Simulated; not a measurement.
# Ga$_{2}$AsP (R3m), random displacements

All numbers below come from DFT PBE, scalar-relativistic, plane waves, PAW. Settings: plane waves to 350 eV, k-mesh 6×6×6 (Γ-centred), Gaussian smearing 0.05 eV. The mesh is coarse. The cutoff lies under the one recommended for these potentials. No spin polarisation. Energies are free energies at this smearing, counted from the undisturbed cell; pressure is positive in compression.

The undisturbed cell (as given, not relaxed at this level, and it needn't be the usual structure):

```
CELL_PARAMETERS angstrom
1.96511 1.13456 6.41726
-1.96511 1.13456 6.41726
0.00000 -2.26911 6.41726
ATOMIC_POSITIONS crystal
Ga 0.99756 0.99756 0.99756
Ga 0.50249 0.50249 0.50249
P 0.62502 0.62502 0.62502
As 0.12493 0.12493 0.12493
```

The atoms are displaced (Å, in the unstrained cell):

```csv
atom,ux,uy,uz
Ga1,0.029,0.014,0.006
Ga2,0.115,0.085,-0.023
P3,-0.108,-0.030,0.086
As4,-0.036,-0.068,-0.070
```

The cell is not strained.

Problem. What are the energy change, the stress and the forces?

Solution. ΔE = 113.3 meV/atom; stress (xx, yy, zz, yz, xz, xy; compression positive) (7.17, 1.92, 3.16, -1.94, -3.19, 4.11) GPa; gap on the mesh 0.52 eV.
| atom | Fx (eV/Å) | Fy | Fz |
| --- | --- | --- | --- |
| Ga1 | -1.52 | -0.66 | -0.15 |
| Ga2 | -2.02 | -1.47 | 0.83 |
| P3 | 1.66 | 0.70 | -1.27 |
| As4 | 1.88 | 1.43 | 0.59 |

Cost: 1 run of about 0.16 core-minutes, on Intel Xeon 6975P-C (Granite Rapids) (shared hosts).